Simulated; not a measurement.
CuPd (Skaergaardite):

```
CELL_PARAMETERS angstrom
2.98800 0.00000 0.00000
0.00000 2.98800 0.00000
0.00000 0.00000 2.98800
ATOMIC_POSITIONS crystal
Pd 0.50000 0.50000 0.50000
Cu 0.00000 0.00000 0.00000
```

| Quantity | Value |
| --- | --- |
| Program | unnamed code |
| Task | single point |
| Functional | PBEsol |
| Potentials or basis | all-electron LAPW, scalar-relativistic |
| Cutoff | 296 eV (chosen from the basis error) |
| Basis error allowed | 0.001 eV/atom |
| k mesh | 9 × 9 × 9 |
| Occupations | fermi-dirac, width 0.05 eV |
| Spin | no spin polarisation |

On this cell: pressure -4.6 GPa; largest force zero by symmetry; band gap on the k mesh none (metal or under the smearing width).

The same run follows on a disturbed copy (atoms moved at random, drawn with an rms of 0.05 Å):

```
Pd Cu
1.0
     2.98800    0.00000    0.00000
     0.00000    2.98800    0.00000
     0.00000    0.00000    2.98800
Pd Cu
1 1
Direct
  0.49951 0.48933 0.50695
  0.98603 0.98765 0.99459
```

**Question.** What does the disturbed cell give?

**Answer.** The energy (extrapolated to zero smearing) moves by +4.8 meV/atom; pressure -4.3 GPa; largest force 0.354 eV/Å; band gap on the k mesh none (metal or under the smearing width).

Forces on the atoms (eV/Å):
```
Pd  -0.260 -0.033 -0.239
Cu   0.260  0.033  0.239
```

Stress tensor (GPa, compression positive):
```
-4.39  0.03  0.21
 0.03 -4.25  0.03
 0.21  0.03 -4.37
```

Run times: of two timed runs behind this (PBEsol single point; inputs of 2 atoms), the shorter took 22 s of wall time and the longer 5.7 min, on one thread of Arm Neoverse N1. Launch command: `dft run input.yaml --threads 1 --pin off --max-ram 3072MiB --backend cpu --events-out ev --progress --plain --runs-dir out`. The hosts were shared, so the times are rough. The program was a development build.
